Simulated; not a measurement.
# VSe2

Level of theory: DFT, PBE with spin–orbit coupling, two-component spinors; plane waves to 420 eV with PAW datasets, 12×12×6 k-mesh, Gaussian smearing of 0.05 eV. The datasets are the program's generated set soft_2.

```
CELL_PARAMETERS angstrom
3.35390 0.00000 0.00000
-1.67695 2.90456 0.00000
0.00000 0.00000 6.96487
ATOMIC_POSITIONS crystal
V 0.00000 0.00000 0.00000
Se 0.33333 0.66667 0.22568
Se 0.66667 0.33333 0.77432
```

The chain of runs began from a cell as deposited in COD, expanded in volume.

Magnetic state: ferromagnetic, site spin moments V 0.67 μB, along [001] (Cartesian), which lowers the symmetry.

The run above is the reference. The same cell was run again with other input settings; several of them aren't fit for production, so the rows show the settings' effect and aren't properties of the material.

```tsv
keys changed	outcome	ΔE (meV/atom)	P (GPa)	gap on the mesh (eV)	cell moment (μB)	largest force component (eV/Å)	SCF iterations	rough core-seconds	new warnings
none (reference)	converged	0.0	0.0	metal	0.71	0.003	–	–	–
scf.mixing.preconditioner: "kerker_dos"	converged	0.0	0.0	metal	0.71	0.003	14	120	–
scf.convergence.dr2_threshold: 1e-05; scf.mixing.algorithm: "anderson"; scf.mixing.beta: 0.7; scf.mixing.ndim: 4	converged	0.0	0.0	metal	0.71	0.003	20	190	force scf threshold loose
```

These changes also left energy (to 0.1 meV/atom), pressure, gap, moment and forces as in the reference: basis.xc_grid: 1; scf.initial_density.chi_scale: 0.0 | scf.mixing.algorithm: "anderson"; scf.mixing.beta: 0.7; scf.mixing.ndim: 4; scf.n_extra_bands: 2.

ΔE is the energy with the smearing extrapolated to zero. It is left out where the change alters the Hamiltonian or the spin treatment. The varied runs start from atomic densities (corrected by the program's trained start where that serves), with the default search for lower states unless a row changes it, while the reference went on from a saved state, so a magnet may end in another state whatever the setting.

Q: What happens with these changes: hamiltonian.dispersion: "d4"?

A: outcome converged, P (GPa) -2.3, gap on the mesh (eV) metal, cell moment (μB) 0.71, largest force component (eV/Å) 0.018, SCF iterations 19, rough core-seconds 190.

Q: What happens with these changes: kpoints.mp_grid.grid: [12, 12, 6] → [10, 10, 5]?

A: outcome converged, ΔE (meV/atom) -1.1, P (GPa) 0.0, gap on the mesh (eV) metal, cell moment (μB) 0.73, largest force component (eV/Å) 0.005, SCF iterations 17, rough core-seconds 100.

The pair part of a dispersion correction pulls inward (a three-body part mostly pushes out), and in metals and ionic crystals with large ions it often overbinds.

Of the reference: Site moments are of spin, integrated over Gaussian weights of 0.5 Å, which gives about a tenth less on f atoms than spheres do. The structure is built of weakly bound layers, and this functional has no dispersion term, so their spacing and all that hangs on it (volume, the soft elastic constants, low modes, dielectric constants) are poorly given. No antiparallel order was tried.

Hardware used for the timed runs behind this: 4 threads of Arm Neoverse V2. The hosts were shared, and the program was a development build.
